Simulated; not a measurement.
**Debugging a calculation of Al2Ru**

Someone meant to compute Al2Ru with r2SCAN, plane waves and PAW and wrote this input.

```yaml
crystal:
  lattice:
    - [0.0, 2.1113302386, 2.323894066]
    - [1.2448754997, 0.0, 2.323894066]
    - [1.2448754997, 2.1113302386, 0.0]
  atoms:
    - { symbol: Al, position: [0.07906103, 0.42093897, 0.07906103] }
    - { symbol: Al, position: [0.42093897, 0.07906103, 0.42093897] }
    - { symbol: Al, position: [0.17093897, 0.82906103, 0.17093897] }
    - { symbol: Al, position: [0.82906103, 0.17093897, 0.82906103] }
    - { symbol: Ru, position: [0.75, 0.75, 0.75] }
    - { symbol: Ru, position: [0.5, 0.5, 0.5] }
basis:
  ecutwfc: 500
kpoints:
  mp_grid: { grid: [10, 10, 10] }
hamiltonian:
  xc: r2scan
scf:
  occupations: { method: gaussian, width: 0.1 }
  max_iter: 99
output:
  forces: true
  stress: true
  eigenvalues: true
```

Command:

```bash
dft run input.yaml --threads 1 --pin off --max-ram 2560MiB --backend cpu --events-out ev --progress --plain --runs-dir out
```

The program printed (HF is the Harris–Foulkes energy, dr2 the density residual in eV):

```text
Pseudopotential: Al, paw, valence charge 3, recommended cutoff 500 eV (meta_gga)
Pseudopotential: Ru, paw, valence charge 16, recommended cutoff 500 eV (meta_gga)
Crystal: 6 atoms, lattice volume = 12.216 Å³
Basis set: ecut = 500 eV, 315 PW (Γ), exchange–correlation on 96×80×72 points (64 copies of the dense FFT grid, shifted against one another)
Bands: 28, of which v1, the nominal top of the filled ones, is band 22 counted from 1 (21 counted from 0)
Symmetry: 8 space group operations
Space group: Fddd (ITA 70), of the structure as read, at distance tolerance 2.3e-5 Å
k-points: 171 of 1000
PAW frozen core: Al, regenerated for the run's functional (the file was generated under x = pbe(κ = 0.804, μ = 0.2195), c = pbe(β = 0.0667))
PAW frozen core: Ru, regenerated for the run's functional (the file was generated under x = pbe(κ = 0.804, μ = 0.2195), c = pbe(β = 0.0667))
Initial density: superposition of atomic densities, corrected by the library's trained network
SCF iter   1: HF=-13321.499959 eV  Δρ=5.44e-1  dr2=9.87e0  dr2_τ=5.29e1
SCF iter   2: HF=-13331.401860 eV  Δρ=3.19e-1  dr2=3.44e0  dr2_τ=1.99e0
SCF iter   3: HF=-13339.768905 eV  Δρ=6.45e-2  dr2=1.46e-1  dr2_τ=2.11e-2
SCF iter   4: HF=-13339.771142 eV  Δρ=7.57e-3  dr2=1.84e-3  dr2_τ=1.34e-2
SCF iter   5: HF=-13339.776229 eV  Δρ=2.13e-3  dr2=1.43e-4  dr2_τ=1.77e-4
SCF iter   6: HF=-13339.776449 eV  Δρ=2.97e-4  dr2=3.22e-6  dr2_τ=3.79e-6
SCF iter   7: HF=-13339.776450 eV  Δρ=7.83e-5  dr2=2.92e-7  dr2_τ=1.43e-7
SCF iter   8: F=-13339.776449 eV  HF=-13339.776449 eV  Δρ=9.76e-6  dr2=2.82e-9  dr2_τ=1.18e-8
Error: refused after 8 iterations: one_centre_occupation = 4.51e0 (threshold 2.00e0); read on the Al atom at site 2 (counted from 0), in its partial waves of l = 2. The loop had accepted its state. The figure is how many electrons the atom's PAW partial-wave expansion lays in one spin orbital inside its sphere …
```

Problem. What is wrong, and how is it cured?

Solution. The fault is lattice vectors converted from bohr twice. Every length is 0.529 of its true value, so the cell is crushed to 15 % of its volume. The cure is the vectors in angstrom.

Mended input, as a difference (which also takes the smearing and iteration limit of the reference run):

```diff
 crystal:
   lattice:
-    - [0.0, 2.1113302386, 2.323894066]
-    - [1.2448754997, 0.0, 2.323894066]
-    - [1.2448754997, 2.1113302386, 0.0]
+    - [0.0, 3.9898374997, 4.3915250777]
+    - [2.3524746913, 0.0, 4.3915250777]
+    - [2.3524746913, 3.9898374997, 0.0]
 scf:
-  occupations: { method: gaussian, width: 0.1 }
-  max_iter: 99
+  occupations: { method: gaussian, width: 0.01 }
```

The mended run converges, with a pressure of 0.04 GPa, a largest force of 0.002 eV/Å, a gap on the mesh of 0.17 eV.

The mended run took 81 s on 1 thread of Oxide Virtual Turin-like Processor (Zen 5) (shared host), peak memory 0.94 GiB.